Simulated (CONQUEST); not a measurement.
# AlN under changes of volume

One of the cells (10.417 Å³/atom); the others are scaled copies at fixed shape and fractional positions:

```
Al N
1.0
     3.08863    0.00000    0.00000
     0.00000    3.08863    0.00000
     0.00000    0.00000    4.36799
Al N
2 2
Direct
  0.00000 0.00000 0.00000
  0.50000 0.50000 0.50000
  0.00000 0.50000 0.75000
  0.50000 0.00000 0.25000
```

Measurements of this composition are mostly on another form, of space group No. 186.

```yaml
Program: CONQUEST 1.3
Functional: PBE
Potentials_or_basis: PseudoDojo NC PBE, SZ, grid of 36 × 36 × 48 points
k_mesh: 9 × 9 × 6
Occupations: fermi-dirac, width 0.05 eV
Spin: no spin polarisation
```

```csv
volume (Å³/atom),energy over the lowest point (meV/atom),pressure (GPa),gap on the mesh (eV)
9.792,181.78,39.7,4.60
10.001,134.13,33.7,4.39
10.209,94.56,27.0,4.19
10.417,?,?,?
10.626,36.52,18.0,3.80
10.834,15.79,14.0,3.63
11.042,0.00,10.3,3.45
```

Problem. What does the run at 10.417 Å³/atom give?

Solution. Energy over the lowest point 62.71 meV/atom; pressure 22.0 GPa; gap on the mesh 3.99 eV.

Worked out: A Birch-Murnaghan fit of order 3 (a polynomial in V^(-2/3)) to the other rows has no minimum within the range. It gives 62.50 meV/atom at 10.417 Å³/atom, against the run's 62.71, and -dE/dV = 22.3 GPa, against 22.0. A straight line through the other rows of the gap, of slope -9.57 eV per unit of ln V, gives 4.00 eV, against the run's 3.99.

Energies are extrapolated to zero smearing.

Caveats: the atomic basis is small; an odd mesh through Γ misses points on the zone boundary, where band edges often lie; the basis of atomic orbitals isn't converged, which shifts pressures, moduli and gaps; the run breaks the cell's symmetry a little.

Time and hardware: 7 timed runs behind this (PBE equation of state) took 12 to 14 s of wall time each (median 13 s), on one thread of Intel Xeon 6975P-C (Granite Rapids). Launch command: `Conquest`. The hosts were shared, so the times are rough.
